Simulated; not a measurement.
# CrCuSe2: the effect of functional

The system is CrCuSe2.

```
CELL_PARAMETERS angstrom
1.81316 1.04683 6.36940
-1.81316 1.04683 6.36940
0.00000 -2.09366 6.36940
ATOMIC_POSITIONS crystal
Se 0.26100 0.26100 0.26100
Se 0.73900 0.73900 0.73900
Cu 0.85600 0.85600 0.85600
Cr 0.00000 0.00000 0.00000
```

The cell isn't the ideal one: volume scaled by 0.96.

Alike in all runs:

- Program: an electronic-structure code
- Task: single point
- Potentials or basis: built-in PAW
- k mesh: 9 × 9 × 9
- Occupations: fermi-dirac, width 0.05 eV
- Spin: collinear spin, ferromagnetic start
- Starting moments: [0.0, 0.0, 0.6, 3.0] μB

```csv
functional,cutoff,gap on the mesh (eV),pressure (GPa),moment (μB),largest force (eV/Å)
LDA,420 eV (not typed: the program's choice for these potentials),none,-2.7,2.96,0.79
PBEsol,420 eV (not typed: the program's choice for these potentials),0.04,0.8,2.99,0.79
r2SCAN,500 eV (not typed: the program's choice for these potentials),?,?,?,?
```

What does the run with functional r2SCAN give?

gap on the mesh 0.27 eV; pressure 5.0 GPa; moment 3.00 μB; largest force 0.97 eV/Å.

Caveats: only a ferromagnetic start was run, and an antiferromagnetic order may lie lower in energy; the PAW data sets come from PBE, with cores solved anew for the run's functional, which leaves a small shift of forces and pressure; odd divisions of the mesh miss points on the zone boundary, where band edges often lie, so the gap on the mesh can be too wide (some runs); the magnetic or orbital state may not be the lowest (some runs).

A k mesh can miss the band edges.

A gap of «none» marks a metal or a gap under the smearing width.

Runs at the PBE level aren't shown here.

Wall time of the runs with 4 atoms in the input: LDA single point, 55 s; PBEsol single point, 76 s; r2SCAN single point, 1.7 min. They ran on 2 threads of AMD EPYC 7R43 (Zen 3). Launch command: `dft run input.yaml --threads 2 --pin off --max-ram 5632MiB --backend cpu --events-out ev --progress --plain --runs-dir out`. Each time covers all that its run computed. The hosts were shared with other jobs. The program was a development build.
